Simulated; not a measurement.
NiI2: single point with PBEsol

The system is NiI2.

```xyz
3
Lattice="1.9460 1.1235 6.5447 -1.9460 1.1235 6.5447 0.0000 -2.2470 6.5447" Properties=species:S:1:pos:R:3 pbc="T T T"
I     0.0046    0.0393   14.6766
I    -0.0261    0.0013    4.9044
Ni   -0.0388    0.0069   -0.0147
```

The cell isn't the ideal one: atoms moved at random, drawn with an rms of 0.05 Å.

```
Program             : unnamed code
Task                : single point
Functional          : PBEsol
Potentials or basis : built-in PAW
Cutoff              : 420 eV (not typed: the program's choice for these potentials)
k mesh              : 8 × 8 × 8
Occupations         : fermi-dirac, width 0.05 eV
Spin                : collinear spin, ferromagnetic start
Starting moments    : [0.0, 0.0, 1.0] μB
```

```yaml
Pressure: -3.1 GPa
Largest_force: 0.925 eV/Å
Band_gap_on_the_k_mesh: none (metal or under the smearing width)
Net_moment: 1.92 μB per cell
Absolute_moment: 1.98 μB per cell
Site_moments: I +0.21, +0.22; Ni +1.23 μB
```

Forces in eV/Å, atoms in the order of the input:
```
I   -0.060 -0.048 -0.879
I   -0.015  0.009  0.925
Ni   0.075  0.038 -0.046
```

Stress tensor (GPa, compression positive):
```
-2.43  0.01 -0.11
 0.01 -2.45 -0.13
-0.11 -0.13 -4.45
```

Levels at points of the mesh, in eV from the Fermi level:
Spin up:
| k point | band 23 | band 24 | band 25 | band 26 | band 27 | band 28 | band 29 | band 30 | band 31 | band 32 |
| --- | --- | --- | --- | --- | --- | --- | --- | --- | --- | --- |
| (0.00, 0.00, 0.00) | -0.88 | -0.75 | -0.70 | -0.09 | -0.07 | 3.36 | 4.32 | 6.24 | 6.31 | 8.05 |
| (0.00, 0.00, -0.50) | -2.10 | -1.91 | -1.78 | -1.00 | -0.56 | 3.17 | 4.48 | 6.53 | 6.54 | 7.73 |
| (0.00, -0.50, 0.00) | -2.10 | -1.90 | -1.77 | -1.02 | -0.56 | 3.18 | 4.48 | 6.45 | 6.59 | 7.73 |
| (0.00, -0.50, -0.50) | -2.22 | -1.89 | -1.79 | -0.18 | -0.17 | 2.04 | 4.28 | 5.02 | 6.23 | 6.49 |
| (-0.50, 0.00, 0.00) | -2.13 | -1.90 | -1.77 | -1.06 | -0.54 | 3.18 | 4.48 | 6.32 | 6.68 | 7.72 |
| (-0.50, 0.00, -0.50) | -2.21 | -1.90 | -1.80 | -0.19 | -0.16 | 2.02 | 4.30 | 5.01 | 6.24 | 6.51 |
| (-0.50, -0.50, 0.00) | -2.21 | -1.90 | -1.80 | -0.19 | -0.15 | 2.02 | 4.32 | 5.01 | 6.26 | 6.51 |
| (-0.50, -0.50, -0.50) | -1.83 | -0.95 | -0.88 | 0.06 | 0.11 | 4.62 | 4.77 | 6.54 | 6.61 | 7.77 |
Spin down:
```tsv
k point	band 21	band 22	band 23	band 24	band 25	band 26	band 27	band 28	band 29	band 30
(0.00, 0.00, 0.00)	-1.22	-1.20	-0.65	-0.52	-0.47	0.83	0.86	3.55	4.43	6.38
(0.00, 0.00, -0.50)	-2.47	-1.92	-1.31	-1.02	-1.00	0.36	0.51	3.45	4.65	6.70
(0.00, -0.50, 0.00)	-2.49	-1.92	-1.31	-1.02	-0.99	0.34	0.52	3.45	4.65	6.62
(0.00, -0.50, -0.50)	-2.28	-2.19	-1.35	-1.02	-0.99	0.84	0.89	2.28	4.41	5.25
(-0.50, 0.00, 0.00)	-2.53	-1.93	-1.31	-1.02	-0.98	0.32	0.54	3.45	4.65	6.49
(-0.50, 0.00, -0.50)	-2.29	-2.19	-1.36	-1.02	-1.00	0.82	0.92	2.27	4.43	5.24
(-0.50, -0.50, 0.00)	-2.28	-2.19	-1.36	-1.02	-1.00	0.81	0.93	2.26	4.45	5.24
(-0.50, -0.50, -0.50)	-1.23	-1.22	-1.11	-0.72	-0.64	0.95	1.01	4.73	5.01	6.67
```

Wall time 92 s on 2 threads of AMD EPYC 7R43 64-Core Processor (Zen 3), on a shared host, peak memory 1.2 GiB.

Caveat: semilocal functionals often make such compounds metallic where correlation or magnetic order opens a gap, which also shifts bond lengths; the PAW data sets come from PBE, with cores solved anew for the run's functional, which leaves a small shift of forces and pressure. Spin-orbit coupling is left out, which matters for the levels of I.
